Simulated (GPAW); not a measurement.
# TiO (P-6m2) in GPAW: further runs, part 3 of 5

GPAW 26.7.0.

**4. Optical spectrum, PBEsol+U**

run.py reads:

```python
from ase.dft.bandgap import bandgap
from ase.io import write
from ase.spacegroup import crystal
from gpaw import GPAW, PW, setup_paths
from gpaw.response.df import DielectricFunction

setup_paths.insert(0, '.')

# Ti 1e
# O 1b
atoms = crystal(['Ti', 'O'],
                basis=[[0.6666666667, 0.3333333333, 0.0],
                       [0.0, 0.0, 0.5]],
                spacegroup=187, setting=1,  # P-6m2
                cellpar=[3.031, 3.031, 3.2377, 90.0, 90.0, 120.0],
                primitive_cell=True)

calc = GPAW(mode=PW(550),
            xc='PBEsol',
            kpts={'size': (8, 8, 7), 'gamma': True},
            occupations={'name': 'fermi-dirac', 'width': 0.05},
            setups={'Ti': ':d,5.3'},
            nbands=19,
            convergence={'density': 1e-06},
            maxiter=75,
            txt='gpaw.txt')
atoms.calc = calc
energy = atoms.get_potential_energy()
calc.write('gs.gpw')
write('result.traj', atoms)
print(f'Energy: {energy:.6f} eV')
print('Fermi level:', round(calc.get_fermi_level(), 4), 'eV')
print(f'Gap: {bandgap(calc)[0]:.4f} eV, direct: {bandgap(calc, direct=True)[0]:.4f} eV')

dense = calc.fixed_density(kpts={'size': (5, 5, 4), 'gamma': True},
                           nbands=39, convergence={'bands': 33, 'eigenstates': 1e-7},
                           update_fermi_level=True, txt='dense.txt')
dense.write('dense.gpw', mode='all')

df = DielectricFunction('dense.gpw', frequencies={'type': 'nonlinear', 'domega0': 0.2, 'omega2': 10},
                        eta=0.05, ecut=30, nbands=33, intraband=False, txt='df.txt')
for direction in ['x', 'z']:
    df.get_dielectric_function(xc='RPA', direction=direction, filename=f'df_{direction}.csv')
    e0, e = df.get_macroscopic_dielectric_constant(xc='RPA', direction=direction)
    print(f'{direction}: static eps {e0:.4f} without, {e:.4f} with local fields')
```

Potentials or basis: PAW data sets generated in the run's folder for this functional, pw.

On the command line:

```console
> gpaw-setup -f PBEsol O Ti
> OMP_NUM_THREADS=1 python run.py
```

gpaw.txt:

```text
__  _  _
 | _ |_)|_||  |
 |__||  | ||/\| - 26.7.0

Input parameters:
  mode=PW(ecut=550.0),
  convergence={'density': 1e-06},
  kpts=MonkhorstPack(size=(8, 8, 7), gamma=True),
  maxiter=75,
  nbands=19,
  occupations=Occupations(name='fermi-dirac', width=0.05),
  setups={'Ti': ':d,5.3'},
  xc=XC(name='PBEsol')

Diagonalizing LCAO Hamiltonian
Converting LCAO to pw mode

       O

            Ti

Atoms  # Å, Bohr magnetons
|   | symbol |        x |        y |        z |    initial magnetic moments |
|---|--------|----------|----------|----------|-----------------------------|
| 0 |     Ti | 1.515500 | 0.874974 | 0.000000 | ( 0.0000,  0.0000,  0.0000) |
| 1 |      O | 0.000000 | 0.000000 | 1.618850 | ( 0.0000,  0.0000,  0.0000) |

Unit cell  # Å
| periodic |         x |        y |        z |  lengths |     angles |
|----------|-----------|----------|----------|----------|------------|
|      yes |  3.031000 | 0.000000 | 0.000000 | 3.031000 |  90.000000 |
|      yes | -1.515500 | 2.624923 | 0.000000 | 3.031000 |  90.000000 |
|      yes |  0.000000 | 0.000000 | 3.237700 | 3.237700 | 120.000000 |

Number of symmetries: 12
Symmetry operations  # r_c * U_cc + t_c -> r_c
|    | kind |            matrix            |
|----|------|------------------------------|
|  0 |  σ   |  1, 1, 0,  0,-1, 0,  0, 0, 1 |
|  1 |  C2  |  1, 1, 0,  0,-1, 0,  0, 0,-1 |
|  2 |  E   |  1, 0, 0,  0, 1, 0,  0, 0, 1 |
|  3 |  σ   |  1, 0, 0,  0, 1, 0,  0, 0,-1 |
|  4 |  C3  |  0, 1, 0, -1,-1, 0,  0, 0, 1 |
|  5 |  S3  |  0, 1, 0, -1,-1, 0,  0, 0,-1 |
|  6 |  σ   |  0,-1, 0, -1, 0, 0,  0, 0, 1 |
|  7 |  C2  |  0,-1, 0, -1, 0, 0,  0, 0,-1 |
|  8 |  σ   | -1, 0, 0,  1, 1, 0,  0, 0, 1 |
|  9 |  C2  | -1, 0, 0,  1, 1, 0,  0, 0,-1 |
| 10 |  C3  | -1,-1, 0,  1, 0, 0,  0, 0, 1 |
| 11 |  S3  | -1,-1, 0,  1, 0, 0,  0, 0,-1 |

BZ-sampling:
  Number of BZ points: 448
  Number of IBZ points: 40

  Monkhorst-Pack size: [8, 8, 7]
  Monkhorst-Pack shift: [0.0625, 0.0625, 0.0]

K-points  # in reciprocal-cell coordinates
|     |                                coordinates |     weight |
|-----|--------------------------------------------|------------|
|   0 | (  0.00000000,   0.00000000,   0.00000000) | 0.00223214 |
|   1 | (  0.00000000,   0.00000000,   0.14285714) | 0.00446429 |
|   2 | (  0.00000000,   0.00000000,   0.28571429) | 0.00446429 |
|   3 | (  0.00000000,   0.00000000,   0.42857143) | 0.00446429 |
|   4 | (  0.12500000,   0.00000000,   0.00000000) | 0.01339286 |
|   5 | (  0.12500000,   0.00000000,   0.14285714) | 0.02678571 |
|   6 | (  0.12500000,   0.00000000,   0.28571429) | 0.02678571 |
|   7 | (  0.12500000,   0.00000000,   0.42857143) | 0.02678571 |
|   8 | (  0.25000000,  -0.12500000,   0.00000000) | 0.01339286 |
|   9 | (  0.25000000,  -0.12500000,   0.14285714) | 0.02678571 |
| ... |                                            |            |
|  39 | (  0.50000000,   0.50000000,   0.42857143) | 0.01339286 |

Plane wave coefficients: 770
Cutoff: 550.0 eV

Spin-components: 1 (collinear spins)
Bands:           19
Projectors:      11
Spin-degeneracy: 2
Datatype:        complex128

Parallelization:
  kpt:    1
  domain: 1
  band:   1

Density:
  Valence electrons: 18.0
  Components: 1
  Grid points: [18 18 18]
  Charge: 0.0  # |e|

Potential:
  Grid points: [18 18 18]

species:
  Ti:
    name:    Titanium
    Z:       22.0
    valence: 12
    core:    10
    charge:  0.0  # [|e|]
    Hubbard: {U: 5.3,  # eV
              l: 2,
              scale: True}
    compensation charges:
      type: gauss
      rc: 0.38  # [Å]
      lmax: 2
    cutoffs:
      filter: 2.23  # [Å]
      core: 1.02  # [Å]
    projectors
    | kind |    occ | energy [eV] | rcut [Å] |
    |------|--------|-------------|----------|
    |   3s |  2.000 |     -62.441 |    1.270 |
    |   4s |  2.000 |      -4.477 |    1.270 |
    |   3p |  6.000 |     -38.776 |    1.058 |
    |   4p |  0.000 |      -1.449 |    1.058 |
    |   3d |  2.000 |      -4.275 |    1.058 |
    |    d |        |      22.937 |    1.058 |

    Using partial waves for Ti as LCAO basis

  O:
    name:    Oxygen
    Z:       8.0
    valence: 6
    core:    2
    charge:  0.0  # [|e|]
    compensation charges:
      type: gauss
      rc: 0.21  # [Å]
      lmax: 2
    cutoffs:
      filter: 1.17  # [Å]
      core: 0.83  # [Å]
    projectors
    | kind |    occ | energy [eV] | rcut [Å] |
    |------|--------|-------------|----------|
    |   2s |  2.000 |     -23.808 |    0.688 |
    |   2p |  4.000 |      -8.972 |    0.598 |
    |    s |        |       3.404 |    0.688 |
    |    p |        |      18.239 |    0.598 |
    |    d |        |       0.000 |    0.619 |

    Using partial waves for O as LCAO basis

Reference energy: -25231.714584  # eV

eigensolver:
  PPCG
  Converge bands: occupied
  niter=2

density mixing:
  MSR1-Mixer
  Pratt-step length: 0.05
  Maximum mixing coefficient: 0.75
  Old densities: 10
  SVD Regularization: 0.005
  Good broyden scale: 1.0
  Trust region scale: 1.0
  Backstep threshold: 4.0
  History deletion threshold: 6.0
  Fourier metric: weight=20.0, sigma=0.015

occupation numbers:
  Fermi-Dirac:
    width: 0.0500  # eV

poisson solver:
  ecut: 4400.0  # eV

xc functional:
  name: PBEsol with 2 nearest neighbor stencil

convergence criteria:
- Maximum integral of absolute [dens]ity change: 1e-06 electrons / valence electron
- Maximum [total energy] change in last 3 cyles: 0.0005 eV / valence electron
- Maximum integral of absolute [eigenst]ate change: 4e-08 eV^2 / valence electron
maximum number of iterations: 75

SCF iterations
|iter     | |      energy | eigst |  dens |
|---------|-|-------------|-------|-------|
|iter:   1| |  -14.110985 | +0.04 |       |
|iter:   2| |  -13.514840 | -2.49 | -0.92 |
|iter:   3| |  -12.425295 | -1.37 | -0.98 |
|iter:   4| |  -12.451676 | -2.56 | -1.53 |
|iter:   5| |  -12.500172 | -3.36 | -1.75 |
|iter:   6| |  -12.517239 | -3.33 | -2.12 |
|iter:   7| |  -12.523683 | -4.13 | -2.55 |
|iter:   8| |  -12.529733 | -3.63 | -2.79 |
|iter:   9| |  -12.532712 | -3.69 | -3.01 |
|iter:  10| |  -12.532845c| -3.90 | -3.22 |
|iter:  11| |  -12.532985c| -4.99 | -3.70 |
|iter:  12| |  -12.532990c| -5.80 | -3.94 |
|iter:  13| |  -12.532989c| -7.97c| -4.52 |
|iter:  14| |  -12.532990c| -7.77c| -4.99 |
|iter:  15| |  -12.532990c| -8.67c| -5.80 |
|iter:  16| |  -12.532990c| -9.46c| -6.96c|

Converged in 16 steps
Energy contributions relative to reference atoms: (reference = -25231.714584)

Energy contributions:
  Kinetic:          -7.120702
  Coulomb:           2.003403
  Zero:              0.192201
  External:          0.000000
  Xc:               -7.607785
  Entropy:          -0.000211
  Spinorbit:         0.000000
  ----------------------------
  Free energy:     -12.533095
  Extrapolated:    -12.532990

dipole moment: (-1.662869, -8.891336, -10.390783)  # |e|*Ang

Fermi level: 8.381
Eigenvalues  # (at kpt = [0.000, 0.000, 0.000])
| band index |      eig [eV] | occ [0-2] |
|------------|---------------|-----------|
|          0 |       -50.747 |     2.000 |
|          1 |       -26.903 |     2.000 |
|          2 |       -26.903 |     2.000 |
|          3 |       -26.841 |     2.000 |
|          4 |       -11.256 |     2.000 |
|          5 |         3.809 |     2.000 |
[... 9 lines left out ...]
|         15 |        21.999 |     0.000 |
|         16 |        23.710 |     0.000 |
|        ... |               |           |
|         18 |        25.573 |     0.000 |

Gap: 0.428 eV
Transition (v -> c):
  (s=0, k=25, n=8, [0.38, 0.38, 0.14]) -> (s=0, k=0, n=9, [0.00, 0.00, 0.00])
Direct/indirect transitions are different
Direct gap: 0.928 eV
Transition at: (s=0, k=28, n=8, [0.50, 0.25, 0.00])
# Writing to gs.gpw (mode='')
```

Run time: 30 s. Hardware: 1 thread of Arm Neoverse V2, shared host; peak memory 0.26 GiB.

Results:

| Property | Result |
| --- | --- |
| Free energy | -12.5331 eV |
| Band gap on the k mesh | 0.43 eV, indirect (least direct gap 0.93 eV) |

Dielectric function (mean over the directions given):
| energy (eV) | real part | imaginary part |
| --- | --- | --- |
| 0.41 | 19.41 | 0.39 |
| 0.83 | 22.22 | 3.97 |
| 1.49 | 20.00 | 40.27 |
| 2.18 | -5.80 | 9.93 |
| 2.66 | -0.64 | 5.81 |
| 3.43 | -0.03 | 4.69 |
| 4.23 | 0.90 | 1.47 |
| 5.08 | 4.67 | 5.06 |
| 5.68 | 2.69 | 3.57 |
| 6.63 | 1.96 | 8.06 |
| 7.63 | -0.74 | 4.38 |
| 8.71 | -2.09 | 3.33 |
| 9.47 | -1.31 | 1.11 |
| 10.67 | 0.52 | 1.03 |
| 11.96 | 0.80 | 1.12 |
| 13.36 | 0.83 | 1.79 |
| 14.35 | 0.78 | 1.15 |
| 15.94 | 1.02 | 1.84 |
| 17.66 | 0.17 | 1.41 |
| 19.54 | 0.29 | 1.16 |

Caveat: the k mesh is coarse (spacing up to 0.49 Å⁻¹), so the values aren't converged; with so narrow a direct gap the onset needs a denser k mesh; the long-wavelength limit can be off by several per cent where d states take part; response on these states lacks terms of the Hamiltonian; spectra need much finer meshes, so this one isn't converged; independent-particle spectra lack excitons; an odd mesh through Γ misses points on the zone boundary, where band edges often lie.

[end of part 3 of 5]
